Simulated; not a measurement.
One structure type (Fm-3m), one member withheld

The calculation used DFT, PBEsol, all-electron LAPW, scalar-relativistic.

All cells have space group Fm-3m and are held fixed (conventional cell and sites). Prototypes and MP cells are computed structures that needn't be known or stable phases of these compounds. Gaps are the smallest over the k mesh and a high-symmetry path; Bader charges come from PAW runs of the same cells. Open d or f shells run without spin or U come out metallic where the real compound may not be. Semilocal functionals give too small gaps and can close them; gaps under 0.4 eV may also close off the mesh.

Spin–orbit coupling is left out, though it moves levels of the heavy atoms by tenths of an eV or more.

BaTe: a = 6.82 Å, b = 6.82 Å, c = 6.82 Å; Ba 4a (0.000 0.000 0.000), Te 4b (0.500 0.000 0.000); 10×10×10 mesh, smearing 0.05 eV, COD 1010423, reported, may be off
HgTe: a = 5.84 Å, b = 5.84 Å, c = 5.84 Å; Hg 4a (0.000 0.000 0.000), Te 4b (0.500 0.000 0.000); 12×12×12 mesh, smearing 0.08 eV, COD 1538296, reported
LuTe: a = 5.96 Å, b = 5.96 Å, c = 5.96 Å; Lu 4a (0.000 0.000 0.000), Te 4b (0.500 0.000 0.000); 12×12×12 mesh, smearing 0.03 eV, COD 1538178, reported
YTe: a = 6.16 Å, b = 6.16 Å, c = 6.16 Å; Y 4a (0.000 0.000 0.000), Te 4b (0.500 0.000 0.000); 9×9×9 mesh, smearing 0.08 eV, MP-relaxed cell mp-1708

```csv
compound,P (GPa),gap (eV),Bader charges (e)
BaTe,1.9,1.34,"Ba +1.30, Te -1.30"
LuTe,-0.4,none,"Lu +1.45, Te -1.45"
YTe,-2.5,none,"Y +1.51, Te -1.51"
```

(1) Predict the row of HgTe (no spin polarisation).

Results:

(1) P (GPa): 6.1, gap (eV): none, Bader charges (e): Hg 0.00, Te 0.00.

Cost: 8 timed runs behind this (inputs of 2 atoms) took 9.9 to 36 s of wall time each (median 16 s), on one thread of various Arm Neoverse and Intel Xeon processors. Launch command of the longest: `dft run input.yaml --threads 1 --pin off --max-ram 3072MiB --backend cpu --events-out ev --progress --plain --runs-dir out`. The hosts were shared, and the program was a development build.
